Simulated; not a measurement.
Theory: DFT PBE, scalar-relativistic, plane waves, PAW. All cells share a 420 eV cutoff and Γ-centred k meshes spaced at most about 0.3 Å⁻¹ (about 0.25 or finer for metals, 2π included). No spin polarisation.

All energies are static (0 K, no zero-point motion).

Question: Which of these relaxed structures of Rb3Sb is the lowest in energy?
A.

```cif
data_structure
_symmetry_space_group_name_H-M 'Pm-3n'
_symmetry_Int_Tables_number 223
_cell_length_a 7.1667
_cell_length_b 7.1667
_cell_length_c 7.1667
_cell_angle_alpha 90.000
_cell_angle_beta 90.000
_cell_angle_gamma 90.000
_cell_volume 368.09
loop_
_atom_site_label
_atom_site_type_symbol
_atom_site_symmetry_multiplicity
_atom_site_Wyckoff_symbol
_atom_site_fract_x
_atom_site_fract_y
_atom_site_fract_z
_atom_site_occupancy
Rb1 Rb 6 c 0.00000 0.50000 0.25000 1
Sb1 Sb 2 a 0.00000 0.00000 0.00000 1
```

B.

```cif
data_structure
_symmetry_space_group_name_H-M 'Fm-3m'
_symmetry_Int_Tables_number 225
_cell_length_a 8.9638
_cell_length_b 8.9638
_cell_length_c 8.9638
_cell_angle_alpha 90.000
_cell_angle_beta 90.000
_cell_angle_gamma 90.000
_cell_volume 720.24
loop_
_atom_site_label
_atom_site_type_symbol
_atom_site_symmetry_multiplicity
_atom_site_Wyckoff_symbol
_atom_site_fract_x
_atom_site_fract_y
_atom_site_fract_z
_atom_site_occupancy
Rb1 Rb 4 a 0.00000 0.00000 0.00000 1
Rb2 Rb 8 c 0.25000 0.25000 0.75000 1
Sb1 Sb 4 b 0.50000 0.00000 0.00000 1
```

C.

```cif
data_structure
_symmetry_space_group_name_H-M 'P6_3/mmc'
_symmetry_Int_Tables_number 194
_cell_length_a 6.4211
_cell_length_b 6.4211
_cell_length_c 11.3755
_cell_angle_alpha 90.000
_cell_angle_beta 90.000
_cell_angle_gamma 120.000
_cell_volume 406.18
loop_
_atom_site_label
_atom_site_type_symbol
_atom_site_symmetry_multiplicity
_atom_site_Wyckoff_symbol
_atom_site_fract_x
_atom_site_fract_y
_atom_site_fract_z
_atom_site_occupancy
Rb1 Rb 2 b 0.00000 0.00000 0.25000 1
Rb2 Rb 4 f 0.33333 0.66667 0.58060 1
Sb1 Sb 2 c 0.33333 0.66667 0.25000 1
```

D.

```cif
data_structure
_symmetry_space_group_name_H-M 'Pm-3m'
_symmetry_Int_Tables_number 221
_cell_length_a 5.7524
_cell_length_b 5.7524
_cell_length_c 5.7524
_cell_angle_alpha 90.000
_cell_angle_beta 90.000
_cell_angle_gamma 90.000
_cell_volume 190.35
loop_
_atom_site_label
_atom_site_type_symbol
_atom_site_symmetry_multiplicity
_atom_site_Wyckoff_symbol
_atom_site_fract_x
_atom_site_fract_y
_atom_site_fract_z
_atom_site_occupancy
Rb1 Rb 3 c 0.50000 0.50000 0.00000 1
Sb1 Sb 1 a 0.00000 0.00000 0.00000 1
```

Answer: C. The next of these, B, lies 33 meV/atom higher. Forms: C Na3As type, P6_3/mmc; B BiF3 (D0_3) type, Fm-3m; A A15 type, Pm-3n; D Cu3Au (L1_2) type, Pm-3m. Counting Rb atoms around Sb (those within 1.25 times the shortest such distance or 1.15 times the sum of covalent radii; a plus sign parts nearer from farther groups): C has Sb 5+6; B has Sb 8+6; A has Sb 12; D has Sb 12. Origin: A and D, invented; B, reached from a Materials Project cell, among other starts; C, reached from a Materials Project cell. Shaken at random and relaxed again, D came back.

The k mesh leaves some 4 meV/atom of noise in the energy of each metallic cell. These runs have no spin–orbit coupling, which can matter for Sb. Cells without such a test can be saddle points. Some candidate types were left out of the draw beforehand, so a known form may be missing.
